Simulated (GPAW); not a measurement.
The system is MnO.

```xyz
2
Lattice="0.0000 2.2239 2.2239 2.2239 0.0000 2.2239 2.2239 2.2239 0.0000" Properties=species:S:1:pos:R:3 pbc="T T T"
Mn    0.0000    0.0000    0.0000
O     2.2239    2.2239    2.2239
```

The cell is a database's computed one.

```yaml
Program: GPAW 26.7.0
Task: relaxation of cell and atoms
Functional: PBEsol
Potentials_or_basis: PAW data sets generated in the run's folder for this functional
Cutoff: 800 eV
Basis: pw
k_mesh: 9 × 9 × 9
Occupations: fermi-dirac, width 0.05 eV
Spin: collinear spin, ferromagnetic start
Starting_moments: "[4.0, 0.0] μB"
```

At the start: pressure -6.3 GPa; volume 11.00 Å³/atom.

Question: Where does the relaxation end?

Answer: Over 4 steps the energy falls by 10.2 meV/atom and the volume is 10.47 Å³/atom (-4.8 %); space group Fm-3m (No. 225, to 0.05 Å); moment 4.60 μB per cell.

The path:
```csv
step,energy change (eV),largest force (eV/Å),pressure (GPa),volume (Å³)
1,0.0000,0.0000,-6.28,22.00
2,-0.0070,0.0000,-5.29,21.80
3,-0.0198,0.0000,0.86,20.80
4,-0.0204,0.0000,-0.06,20.93
```

Final structure:
```yaml
crystal:
  lattice:
    - [0.00000, 2.18739, 2.18739]
    - [2.18739, 0.00000, 2.18739]
    - [2.18739, 2.18739, 0.00000]
  atoms:
    - { symbol: Mn, position: [0.00000, 0.00000, 0.00000] }
    - { symbol: O, position: [0.50000, 0.50000, 0.50000] }
```

Caveat: each step starts from the last one's moments, so a moment once lost doesn't come back; the real-space grid changes only in steps as the cell moves; a cell with one magnetic atom can't hold antiferromagnetic order, which such compounds often take.

Timing: the PBEsol cell relaxation behind this (2 atoms in its input) needed 84 s (wall time) on one thread of Intel Xeon 6975P-C (Granite Rapids). The host was shared with other jobs, which can slow a run.
